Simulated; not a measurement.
⁸⁷Rb nuclear quadrupole resonance in RbLi₇Si₂O₈

Cell: a Materials Project structure (computed, not necessarily an observed phase), atoms as given.

```xyz
36
Lattice="7.8791 -3.2048 0.0000 7.8791 3.2048 0.0000 -0.0707 0.0000 7.8289" Properties=species:S:1:pos:R:3 pbc="T T T"
Rb    3.8248    0.0000    3.6759
Rb   11.8627    0.0000    4.1530
Li    6.7963    1.5746    2.8858
Li    8.8913    1.5746    4.9432
Li    6.7963   -1.5746    2.8858
Li   14.6404    0.0000    5.5823
Li    4.9056   -1.5522    6.8145
Li    8.8913   -1.5746    4.9432
Li    1.0471    0.0000    2.2467
Li    7.8791    0.0000    0.0000
Li    4.9056    1.5522    6.8145
Li   10.0608    0.0000    6.7686
Li   10.7820   -1.5522    1.0144
Li   10.7820    1.5522    1.0144
Li    5.6268    0.0000    1.0603
Li    0.0000    0.0000    0.0000
Si    6.7160    0.0000    5.5373
Si    8.9716    0.0000    2.2916
Si   13.4386    0.0000    1.0962
Si    2.2490    0.0000    6.7328
O    13.6788    0.0000    7.2942
O     9.3987   -1.3902    3.0823
O    14.9197    0.0000    1.8513
O     7.3489    0.0000    1.9584
O    10.9176    1.8125    6.3118
O     9.6992    0.0000    0.7994
O     0.7679    0.0000    5.9777
O     2.0088    0.0000    0.5347
O     4.7700    1.8125    1.5172
O     6.2889   -1.3902    4.7466
O     5.9884    0.0000    7.0296
O     6.2889    1.3902    4.7466
O     9.3987    1.3902    3.0823
O     4.7700   -1.8125    1.5172
O    10.9176   -1.8125    6.3118
O     8.3387    0.0000    5.8705
```

Atom numbers follow the list; atoms alike are taken as one site, whose name carries the number of the first.

Level of theory: DFT, PBE, plane waves and PAW, scalar-relativistic, 420 eV cutoff, Γ-centred 4×4×3 k-points, Fermi–Dirac smearing 0.02 eV.

⁸⁷Rb: I = 3/2, Q = 133.5 mb (year-2017 value). Static lattice, zero field.

Question: At which frequencies do the ⁸⁷Rb NQR lines lie?

Answer: For I = 3/2 there is one line, ν = (|C_Q|/2)(1 + η²/3)^½.

```csv
site,atoms,V_zz (10²¹ V/m²),C_Q (MHz),η,line frequencies (MHz)
Rb,"1, 2",2.48,8.01,0.37,4.10
```

Question: And for ⁸⁵Rb (I = 5/2, Q = 276.0 mb) on Rb?

Answer: C_Q scales with Q to 16.6 MHz, with lines at 2.83, 4.84 MHz.

Without spin–orbit coupling (the program notes it for Rb) the gradients can shift by some per cent, and by up to a factor of two, as the program warns.

Hardware: 1 thread of Arm Neoverse V2 (aarch64; 8 cores open to the job, memory cap 2.5 GiB, no GPU), a shared host with a load of 0.6 a core. Wall time 1.9 min, CPU time 1.9 min, peak memory 1 GiB.
